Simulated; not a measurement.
Runs of the program on TePd. Symmetry: P6_3/mmc, No. 194, hexagonal system. The conventional cell has a = 4.152 Å, b = 4.152 Å, c = 5.672 Å, α = 90.00°, β = 90.00°, γ = 120.00°. Te (site symmetry -6m2) has 6 Pd at 2.79 Å as nearest neighbours. Pd (site symmetry -3m) has 6 Te at 2.79 Å and 2 Pd at 2.84 Å as nearest neighbours.

```csv
level,gap on the mesh (eV),pressure (GPa),relaxed volume (Å³/atom)
revPBE+D3(BJ),none,0.0,(b)
RPBE+D3(BJ),-,0.0,(a)
PBEsol+D4,none,0.0,20.64
RPBE+D4,none,0.0,21.07
revPBE+D4,-,0.0,21.15
PBEsol+D3(BJ),-,0.0,20.31
```

Alike in all rows: task relaxation of cell and atoms; potentials or basis built-in PAW; no spin polarisation; cell relaxed; k mesh 7 × 7 × 5; cutoff (eV) 420; smearing fermi-dirac 0.05 eV.

**Question.** Fill in the values left out.

**Answer.** (a) 18.23; (b) 20.77.

Caveats: the plane-wave basis is chosen anew once the cell has moved, so the energies of steps on either side of that aren't comparable; the PAW data sets come from PBE, with cores solved anew for the run's functional, which leaves a small shift of forces and pressure; pairwise dispersion overbinds metals, which lowers pressure and volume (some runs); the volume moved by -14 % from the deposited cell, more than functionals usually miss (some runs).

A k mesh can miss the band edges, and the runs leave out spin-orbit coupling on Pd, Te.

A gap of «none» marks a metal or a gap under the smearing width.

Wall times with 4 atoms in the input: revPBE+D4 cell relaxation, 4.4 s; RPBE+D4 cell relaxation, 5.2 s; RPBE+D3(BJ) cell relaxation, 5.3 s; revPBE+D3(BJ) cell relaxation, 6.3 s; PBEsol+D3(BJ) cell relaxation, 6.5 s; PBEsol+D4 cell relaxation, 6.5 s. They ran on 2 threads of Intel Xeon 6975P-C (Granite Rapids). This isn't a like-for-like benchmark. The hosts were shared with other jobs. The program was a development build.
